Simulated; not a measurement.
## Cs$_{2}$TeI$_{6}$: relaxation

Input:

```yaml
crystal:
  lattice:
    - [0.0, 5.885515, 5.885515]
    - [5.885515, 0.0, 5.885515]
    - [5.885515, 5.885515, 0.0]
  atoms:
    - { symbol: I, position: [0.75, 0.25, 0.25] }
    - { symbol: I, position: [0.25, 0.75, 0.25] }
    - { symbol: I, position: [0.25, 0.75, 0.75] }
    - { symbol: I, position: [0.75, 0.25, 0.75] }
    - { symbol: I, position: [0.25, 0.25, 0.75] }
    - { symbol: I, position: [0.75, 0.75, 0.25] }
    - { symbol: Cs, position: [0.25, 0.25, 0.25] }
    - { symbol: Cs, position: [0.75, 0.75, 0.75] }
    - { symbol: Te, position: [0.0, 0.0, 0.0] }
  symmetry: { tolerance: 0.0003 }
kpoints:
  mp_grid: { grid: [4, 4, 4], shift: [0, 0, 0] }
magnetization:
  spin_polarized: false
scf:
  occupations: { method: gaussian, width: 0.0667 }
  lower_state_search: "off"
hamiltonian:
  pseudopotentials: { kind: paw }
  xc: r2scan
basis:
  ecutwfc: 500
  fft_grid_basis: typed
relax:
  max_steps: 60
  cell: { p_target: 0.0 }
  f_tol: 0.03
output:
  forces: true
  stress: true
  eigenvalues: true
  bader: true
  populations: true
  elf: true
  write_potential: true
  volumetric_format: npy
  dos:
    e_range: [-12, 8]
    de: 0.05
    projected: { site_lists: { Cs: [Cs], I: [I], Te: [Te] } }
  write_density: true
checkpoint:
  read: saved_state
```

Run with:

```bash
dft run input.yaml --threads 2 --pin off --max-ram 3584MiB --backend cpu --events-out ev --progress --plain --runs-dir out
```

Origin of the cell: a database entry, scaled a little.

The saved state is a converged single point of the same cell.

Steps («new basis» is an SCF on plane waves selected anew at the same cell):

| step | ΔF (meV/atom) | max force component (eV/Å) | P (GPa) | volume (Å³) | SCF iterations | step was |
| --- | --- | --- | --- | --- | --- | --- |
| 1 | 0.0 | 0.054 | 0.47 | 407.74 | 5 | accepted |
| 2 | -1.4 | 0.025 | 0.20 | 415.03 | 6 | accepted |
| 3 | -1.7 | 0.004 | 0.01 | 420.42 | 7 | accepted |
| 4 | -1.8 | 0.004 | 0.01 | 420.42 | 6 | new basis |

The starting structure.

Space group Fm-3m (No. 225); the run's cell has a = 8.323 Å, b = 8.323 Å, c = 8.323 Å, α = 60.00°, β = 60.00°, γ = 60.00°. Shortest distances: I–Te 2.94 Å.

After:

Space group Fm-3m (No. 225); the run's cell has a = 8.409 Å, b = 8.409 Å, c = 8.409 Å, α = 60.00°, β = 60.00°, γ = 60.00°. Shortest distances: I–Te 2.96 Å.

```
CELL_PARAMETERS angstrom
0.00000 5.94592 5.94592
5.94592 0.00000 5.94592
5.94592 5.94592 0.00000
ATOMIC_POSITIONS crystal
I 0.75124 0.24876 0.24876
I 0.24876 0.75124 0.24876
I 0.24876 0.75124 0.75124
I 0.75124 0.24876 0.75124
I 0.24876 0.24876 0.75124
I 0.75124 0.75124 0.24876
Cs 0.25000 0.25000 0.25000
Cs 0.75000 0.75000 0.75000
Te 0.00000 0.00000 0.00000
```

```yaml
Free_energy_lowered_by: 1.8 meV/atom
Volume_change: 3.11 %
Final_pressure: 0.01 GPa
Relaxation_steps_listed: 4
Gap_on_the_mesh: 1.59 eV
```

Caveats: no spin-orbit coupling, though heavy elements are present; the relaxation held the start's symmetry, so the end may be a saddle point.

The run took 120 s of wall time on 2 CPU thread(s) of a shared host, from a saved density.
